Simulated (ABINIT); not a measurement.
# MnPd (Pm-3m) in ABINIT: further runs

Aim: see how the results for MnPd move with the level of theory and the settings. Levels: LDA, PBEsol. Tasks: equation of state.

All numbers are computed with ABINIT 10.8.3 (patched build); they aren't measurements. Logs are shortened: lines on timing, memory, paths and dates and some standing lists are left out, and cuts for length are marked. The log counts tension as positive stress, the text compression.

### Step 1. The crystal as given

It takes space group Pm-3m (No. 221, cubic). Conventional cell: a = 3.110 Å, b = 3.110 Å, c = 3.110 Å, α = 90.00°, β = 90.00°, γ = 90.00°. Pd (site symmetry m-3m) is surrounded by 8 Mn at 2.69 Å. Mn (site symmetry m-3m) has 8 Pd at 2.69 Å as nearest neighbours.

The cell comes from a database or a generator and needn't be the stable form of this composition.

### Step 2. Equation of state, LDA, collinear spin, ferromagnetic start

run.abi reads:

```
ndtset 7
getwfk -1
scalecart1 3*0.9795861087
scalecart2 3*0.9864848297
scalecart3 3*0.9932883884
scalecart4 3*1.0000000000
scalecart5 3*1.0066227096
scalecart6 3*1.0131594038
scalecart7 3*1.0196128224

pp_dirpath "./"
pseudos "Pd.LDA_PW-JTH.xml, Mn.LDA_PW-JTH.xml"

acell 5.8772846145 5.8772846145 5.8772846145
rprim
     1.0000000000     0.0000000000     0.0000000000
     0.0000000000     1.0000000000     0.0000000000
     0.0000000000     0.0000000000     1.0000000000
ntypat 2
znucl 46 25
natom 2
typat 1 2
xred
     0.5000000000     0.5000000000     0.5000000000
     0.0000000000     0.0000000000     0.0000000000

ecut 26.0
pawecutdg 48.0

kptopt 1
ngkpt 6 6 6
nshiftk 1
shiftk 0.0 0.0 0.0

ixc 7

nband 22
occopt 3
tsmear 0.05 eV

nsppol 2
spinat
     0.0000000000     0.0000000000     0.0000000000
     0.0000000000     0.0000000000     4.0000000000

nstep 100
tolvrs 1.0e-9

iomode 3
prtwf 1
prtden 0
prteig 0
prtebands 0
enunit 2
prtvol 2
```

Potentials or basis: JTH PAW LDA v2.0.

Launch:

```
$ abinit run.abi > log 2>&1
```

run.abo:

```text
.Version 10.8.3 of ABINIT
 DATASET    1 : space group Pm -3 m (#221); Bravais cP (primitive cubic)
================================================================================
 Values of the parameters that define the memory need for DATASET  1.
     intxc =       0    ionmov =       0      iscf =      17    lmnmax =      18
     lnmax =       6     mgfft =      30  mpssoang =       3    mqgrid =    3001
     natom =       2  nloc_mem =       2    nspden =       2   nspinor =       1
    nsppol =       2      nsym =      48    n1xccc =       1    ntypat =       2
    occopt =       3   xclevel =       1
       mpw =        1219          nfft =       27000          nkpt =          20
 PAW method is used; the additional fine FFT grid is defined by:
   mgfftf=        36    nfftf =     46656
================================================================================
================================================================================
[... 71 lines left out ...]
 DATASET    7 : space group Pm -3 m (#221); Bravais cP (primitive cubic)
================================================================================
 Values of the parameters that define the memory need for DATASET  7.
     intxc =       0    ionmov =       0      iscf =      17    lmnmax =      18
     lnmax =       6     mgfft =      30  mpssoang =       3    mqgrid =    3001
     natom =       2  nloc_mem =       2    nspden =       2   nspinor =       1
    nsppol =       2      nsym =      48    n1xccc =       1    ntypat =       2
    occopt =       3   xclevel =       1
       mpw =        1388          nfft =       27000          nkpt =          20
 PAW method is used; the additional fine FFT grid is defined by:
   mgfftf=        40    nfftf =     64000
================================================================================
================================================================================

--------------------------------------------------------------------------------
------------- Echo of variables that govern the present computation ------------
--------------------------------------------------------------------------------
 -outvars: echo values of preprocessed input variables --------
            acell      5.8772846145E+00  5.8772846145E+00  5.8772846145E+00 Bohr
              amu      1.06420000E+02  5.49380500E+01
             ecut      2.60000000E+01 Hartree
           enunit           2
           getwfk          -1
              ixc           7
           jdtset        1    2    3    4    5    6    7
         kptrlatt        6    0    0      0    6    0      0    0    6
          kptrlen1     3.45438382E+01
          kptrlen2     3.47871127E+01
          kptrlen3     3.50270314E+01
          kptrlen4     3.52637077E+01
          kptrlen5     3.54972490E+01
          kptrlen6     3.57277571E+01
          kptrlen7     3.59553285E+01
            natom           2
            nband          22
           ndtset           7
            ngfft          30      30      30
          ngfftdg1         36      36      36
          ngfftdg2         40      40      40
          ngfftdg3         40      40      40
          ngfftdg4         40      40      40
          ngfftdg5         40      40      40
          ngfftdg6         40      40      40
          ngfftdg7         40      40      40
             nkpt          20
           nspden           2
           nsppol           2
            nstep         100
             nsym          48
           ntypat           2
           occopt           3
        pawecutdg      4.80000000E+01 Hartree
           prtden           0
        prtebands           0
           prteig           0
           prtvol           2
            rprim1     9.7958610870E-01  0.0000000000E+00  0.0000000000E+00
                       0.0000000000E+00  9.7958610870E-01  0.0000000000E+00
                       0.0000000000E+00  0.0000000000E+00  9.7958610870E-01
            rprim2     9.8648482970E-01  0.0000000000E+00  0.0000000000E+00
                       0.0000000000E+00  9.8648482970E-01  0.0000000000E+00
                       0.0000000000E+00  0.0000000000E+00  9.8648482970E-01
            rprim3     9.9328838840E-01  0.0000000000E+00  0.0000000000E+00
                       0.0000000000E+00  9.9328838840E-01  0.0000000000E+00
                       0.0000000000E+00  0.0000000000E+00  9.9328838840E-01
            rprim4     1.0000000000E+00  0.0000000000E+00  0.0000000000E+00
                       0.0000000000E+00  1.0000000000E+00  0.0000000000E+00
                       0.0000000000E+00  0.0000000000E+00  1.0000000000E+00
            rprim5     1.0066227096E+00  0.0000000000E+00  0.0000000000E+00
                       0.0000000000E+00  1.0066227096E+00  0.0000000000E+00
                       0.0000000000E+00  0.0000000000E+00  1.0066227096E+00
            rprim6     1.0131594038E+00  0.0000000000E+00  0.0000000000E+00
                       0.0000000000E+00  1.0131594038E+00  0.0000000000E+00
                       0.0000000000E+00  0.0000000000E+00  1.0131594038E+00
            rprim7     1.0196128224E+00  0.0000000000E+00  0.0000000000E+00
                       0.0000000000E+00  1.0196128224E+00  0.0000000000E+00
                       0.0000000000E+00  0.0000000000E+00  1.0196128224E+00
          spgroup         221
           spinat      0.0000000000E+00  0.0000000000E+00  0.0000000000E+00
                       0.0000000000E+00  0.0000000000E+00  4.0000000000E+00
           tolvrs      1.00000000E-09
           tsmear      1.83746611E-03 Hartree
            typat      1  2
           useylm           1
           xangst1     1.5233176613E+00  1.5233176613E+00  1.5233176613E+00
                       0.0000000000E+00  0.0000000000E+00  0.0000000000E+00
           xangst2     1.5340456039E+00  1.5340456039E+00  1.5340456039E+00
                       0.0000000000E+00  0.0000000000E+00  0.0000000000E+00
           xangst3     1.5446255632E+00  1.5446255632E+00  1.5446255632E+00
                       0.0000000000E+00  0.0000000000E+00  0.0000000000E+00
           xangst4     1.5550625389E+00  1.5550625389E+00  1.5550625389E+00
                       0.0000000000E+00  0.0000000000E+00  0.0000000000E+00
           xangst5     1.5653612665E+00  1.5653612665E+00  1.5653612665E+00
                       0.0000000000E+00  0.0000000000E+00  0.0000000000E+00
           xangst6     1.5755262348E+00  1.5755262348E+00  1.5755262348E+00
                       0.0000000000E+00  0.0000000000E+00  0.0000000000E+00
           xangst7     1.5855617043E+00  1.5855617043E+00  1.5855617043E+00
                       0.0000000000E+00  0.0000000000E+00  0.0000000000E+00
            xcart1     2.8786531826E+00  2.8786531826E+00  2.8786531826E+00
                       0.0000000000E+00  0.0000000000E+00  0.0000000000E+00
            xcart2     2.8989260560E+00  2.8989260560E+00  2.8989260560E+00
                       0.0000000000E+00  0.0000000000E+00  0.0000000000E+00
            xcart3     2.9189192815E+00  2.9189192815E+00  2.9189192815E+00
                       0.0000000000E+00  0.0000000000E+00  0.0000000000E+00
            xcart4     2.9386423072E+00  2.9386423072E+00  2.9386423072E+00
                       0.0000000000E+00  0.0000000000E+00  0.0000000000E+00
            xcart5     2.9581040819E+00  2.9581040819E+00  2.9581040819E+00
                       0.0000000000E+00  0.0000000000E+00  0.0000000000E+00
            xcart6     2.9773130880E+00  2.9773130880E+00  2.9773130880E+00
                       0.0000000000E+00  0.0000000000E+00  0.0000000000E+00
            xcart7     2.9962773769E+00  2.9962773769E+00  2.9962773769E+00
                       0.0000000000E+00  0.0000000000E+00  0.0000000000E+00
             xred      5.0000000000E-01  5.0000000000E-01  5.0000000000E-01
                       0.0000000000E+00  0.0000000000E+00  0.0000000000E+00
            znucl       46.00000   25.00000

================================================================================

 chkinp: Checking input parameters for consistency, jdtset=   1.

 chkinp: Checking input parameters for consistency, jdtset=   2.

 chkinp: Checking input parameters for consistency, jdtset=   3.

 chkinp: Checking input parameters for consistency, jdtset=   4.
[... 34 lines left out ...]
 getcut : COMMENT -
  Note that boxcut > 2.2 ; recall that boxcut=Gcut(box)/Gcut(sphere) = 2
  is sufficient for exact treatment of convolution.
  Such a large boxcut is a waste : you could raise ecut
  e.g. ecut=   33.497592 Hartrees makes boxcut=2

 Fine grid specifications (used for densities):

 getcut: wavevector=  0.0000  0.0000  0.0000  ngfft=  36  36  36
         ecut(hartree)=     48.000   => boxcut(ratio)=   2.00492

--- Pseudopotential description ------------------------------------------------
- pspini: atom type   1  psp file is ./Pd.LDA_PW-JTH.xml
 Pseudopotential format is: paw10
 basis_size (lnmax)=  6 (lmn_size= 18), orbitals=   0   0   1   1   2   2
 Spheres core radius: rc_sph= 2.51164926
 Shapefunction is SIN type: shapef(r)=[sin(pi*r/rshp)/(pi*r/rshp)]**2
 Radius for shape functions =  2.51164926
 Compensation charge density is not taken into account in XC energy/potential

- pspini: atom type   2  psp file is ./Mn.LDA_PW-JTH.xml
 Pseudopotential format is: paw10
 basis_size (lnmax)=  6 (lmn_size= 18), orbitals=   0   0   1   1   2   2
 Spheres core radius: rc_sph= 2.11191681
 Shapefunction is SIN type: shapef(r)=[sin(pi*r/rshp)/(pi*r/rshp)]**2
 Radius for shape functions =  1.80270168
 Compensation charge density is not taken into account in XC energy/potential

   2.44451283E+03                                ecore*ucvol(ha*bohr**3)
--------------------------------------------------------------------------------

================================================================================

--- !BeginCycle
iteration_state: {dtset: 1, }
solver: {iscf: 17, nstep: 100, nline: 4, wfoptalg: 10, }
tolerances: {tolvrs: 1.00E-09, }
...

     iter   Etot(hartree)      deltaE(h)  residm     nres2   difmagsph maxmagsph
 ETOT  1  -224.56526550848    -2.246E+02 5.017E+01 1.693E+02 6.424E-01 6.424E-01
 ETOT  2  -234.03830698956    -9.473E+00 1.748E-01 4.599E+01 1.929E+00 2.572E+00
 ETOT  3  -234.13706900360    -9.876E-02 1.080E-01 2.152E+02 1.264E+00 1.308E+00
 ETOT  4  -233.98387457101     1.532E-01 2.607E-01 9.365E+00 1.828E+00 3.136E+00
 ETOT  5  -234.00888946369    -2.501E-02 1.096E-01 8.952E+00 2.085E-01 3.344E+00
 ETOT  6  -234.00298621361     5.903E-03 3.107E-02 3.437E+00 5.988E-02 3.404E+00
 ETOT  7  -234.00215524053     8.310E-04 1.519E-02 5.190E-01 1.358E-01 3.540E+00
 ETOT  8  -234.00300124322    -8.460E-04 3.380E-03 3.071E-01 2.940E-03 3.542E+00
 ETOT  9  -234.00308486458    -8.362E-05 3.001E-03 4.203E-01 6.123E-03 3.544E+00
 ETOT 10  -234.00365276108    -5.679E-04 1.487E-03 3.164E-01 9.124E-02 3.635E+00
[... 5515 lines left out ...]
   0.24683    0.25423    0.29445    0.30967    0.80632    0.81704
      occupation numbers for kpt#   4
   1.00000    1.00000    1.00000    1.00000    1.00000    1.00000    1.00000    1.00000
   1.00000    1.00000    1.00000    1.00000    1.00000    1.00000    1.00000    1.00000
   1.00000    1.00000    0.99999    0.97777    0.00000    0.00000
 kpt#   5, nband= 22, wtk=  0.05556, kpt=  0.1667  0.1667  0.0000 (reduced coord)
  -2.78087   -2.63419   -1.52396   -1.52352   -1.52325   -1.49805   -1.49758   -1.49756
   0.07227    0.15304    0.15756    0.20168    0.20901    0.22907    0.25456    0.25636
   0.26214    0.26539    0.29573    0.52106    0.54856    0.65380
      occupation numbers for kpt#   5
   1.00000    1.00000    1.00000    1.00000    1.00000    1.00000    1.00000    1.00000
   1.00000    1.00000    1.00000    1.00000    1.00000    1.00000    1.00000    1.00000
   1.00000    1.00000    0.99999    0.00000    0.00000    0.00000
 kpt#   6, nband= 22, wtk=  0.11111, kpt=  0.3333  0.1667  0.0000 (reduced coord)
  -2.78083   -2.63416   -1.52454   -1.52356   -1.52302   -1.49848   -1.49774   -1.49772
   0.11302    0.16223    0.17777    0.19763    0.20947    0.22450    0.24402    0.24749
   0.25223    0.27049    0.28968    0.40383    0.60603    0.72957
      occupation numbers for kpt#   6
   1.00000    1.00
```

It took 5.3 min on 1 thread of Arm Neoverse V2, shared host; peak memory 0.16 GiB.

What came out:

| Quantity | Value |
| --- | --- |
| Equilibrium volume | 13.91 Å³/atom (rough: see the caveat) |
| Bulk modulus | 163 GPa (rough) |

Energy against volume, from the lowest point:
| volume (Å³/atom) | energy (meV/atom) |
| --- | --- |
| 14.139 | 0.00 |
| 14.440 | 7.67 |
| 14.741 | 20.82 |
| 15.042 | 38.68 |
| 15.343 | 60.77 |
| 15.644 | 86.64 |
| 15.944 | 115.90 |

Caveat: pressures at fixed basis lie under the slope of the energies; the minimum lies near or beyond the end of the volumes run.

### Step 3. Equation of state, PBEsol, collinear spin, ferromagnetic start

Changes to run.abi since step 2:

```diff
@@ -11,3 +11,3 @@
 pp_dirpath "./"
-pseudos "Pd.LDA_PW-JTH.xml, Mn.LDA_PW-JTH.xml"
+pseudos "Pd.GGA_PBE-JTH.xml, Mn.GGA_PBE-JTH.xml"
 
@@ -28,5 +28,6 @@
 pawecutdg 48.0
+pawxcdev 0
 
 kptopt 1
-ngkpt 6 6 6
+ngkpt 5 5 5
 nshiftk 1
@@ -34,3 +35,3 @@
 
-ixc 7
+ixc -116133
```

Potentials or basis: JTH PAW PBE v2.0.

Launch:

```
$ abinit run.abi > log 2>&1
```

Wall time 5.5 min (1 thread of Arm Neoverse V2, shared host); peak memory 0.18 GiB.

The run converged. Its results:

```yaml
Equilibrium_volume: 14.46 Å³/atom
Bulk_modulus: 162 GPa
Pressure_derivative_of_the_bulk_modulus: "6.0 (rough: it moves with the points fitted)"
```

Energy against volume, from the lowest point:
```tsv
volume (Å³/atom)	energy (meV/atom)
14.139	3.86
14.440	0.00
14.741	2.60
15.042	10.75
15.343	23.69
15.644	40.64
15.944	61.31
```

Caveat: the k mesh is coarse (spacing up to 0.40 Å⁻¹), so the values aren't converged; pressures at fixed basis lie under the slope of the energies; the PAW data sets were made with another functional, which shifts forces and pressure a little.
